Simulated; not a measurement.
**WO2: how the energy converges with the cutoff**

WO2, P2_1/c, a = 3.213 Å, b = 4.837 Å, c = 5.760 Å, β = 123.5°. The structure is a Materials Project entry; whether it is the stable form wasn't checked. The program: PBEsol, PAW, cutoff varied, Γ-centred 14×8×8 mesh on 6 atoms, Gaussian smearing 0.10 eV; no spin polarisation. Single points at one geometry, the cutoff alone changed; ΔE is the energy at zero smearing over the run at 850 eV (runs within 0.3 meV/atom of it are left out). The runs up to 380 eV lie under the cutoff recommended for these PAW datasets.

```
cutoff (eV)  ΔE (meV/atom)
        150       19581.60
        200        5274.69
        250        1387.57
        300         330.46
        350          65.21
        380          22.85
        420           5.10
        460           1.30
        520           0.77
        600              ?
```

Task: Assume ΔE falls exponentially with the cutoff, fit y = ln ΔE against x, the cutoff in eV, to the other rows, and predict the missing value.

Result: y = 9.882, 8.571, 7.235, 5.800, 4.178, 3.129, 1.629, 0.262, -0.261. Means x = 336.7, y = 4.4917; Σ(Δx)² = 120200, ΣΔxΔy = -3544; the slope is their ratio. y = 14.42 − 0.02949 x, a factor of ten per 78 eV. At 600 eV this gives ΔE = 0.04 meV/atom. The run gave 0.48, a ratio of 0.08. Between neighbouring rows the decay runs from a factor of ten per 61 eV to one per 390 eV, so one exponential is only a rough guide. The fast fall gives way to a slow tail, so a fit to low cutoffs promises convergence too early.

Cost: 12 runs of about 9 core-minutes in all, on Intel Xeon Processor @ 2.70GHz (shared hosts).